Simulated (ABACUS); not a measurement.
HfOs:

```xyz
2
Lattice="3.2390 0.0000 0.0000 0.0000 3.2390 0.0000 0.0000 0.0000 3.2390" Properties=species:S:1:pos:R:3 pbc="T T T"
Os    1.6195    1.6195    1.6195
Hf    0.0000    0.0000    0.0000
```

- Program: ABACUS 3.10.1
- Task: single point
- Functional: PBE
- Potentials or basis: PseudoDojo NC SR 0.4.1 PBE standard
- Cutoff: 1007 eV
- Density cutoff: 4027 eV
- Basis: plane waves
- k mesh: 8 × 8 × 8
- Occupations: fermi-dirac, width 0.05 eV
- Spin: no spin polarisation

On this cell: pressure 4.3 GPa; largest force zero by symmetry; band gap on the k mesh none (metal or under the smearing width).

The same run follows on a disturbed copy (atoms moved at random, drawn with an rms of 0.05 Å):

```
Os Hf
1.0
     3.23900    0.00000    0.00000
     0.00000    3.23900    0.00000
     0.00000    0.00000    3.23900
Os Hf
1 1
Direct
  0.50224 0.49180 0.49271
  0.99492 0.99331 0.99091
```

**Question.** What does the disturbed cell give?

**Answer.** The energy (extrapolated to zero smearing) moves by +1.3 meV/atom; pressure 4.4 GPa; largest force 0.212 eV/Å; band gap on the k mesh none (metal or under the smearing width).

Forces on the atoms (eV/Å):
```
Os  -0.202  0.042 -0.049
Hf   0.202 -0.042  0.049
```

Of two timed runs behind this (PBE single point; inputs of 2 atoms), the shorter took 5.4 s of wall time and the longer 27 s, on 4 MPI ranks of AMD EPYC 9R45 (Zen 5). Launch command: `OMP_NUM_THREADS=1 mpirun -np 4 abacus > log`. The hosts were shared with other jobs, which can slow a run.
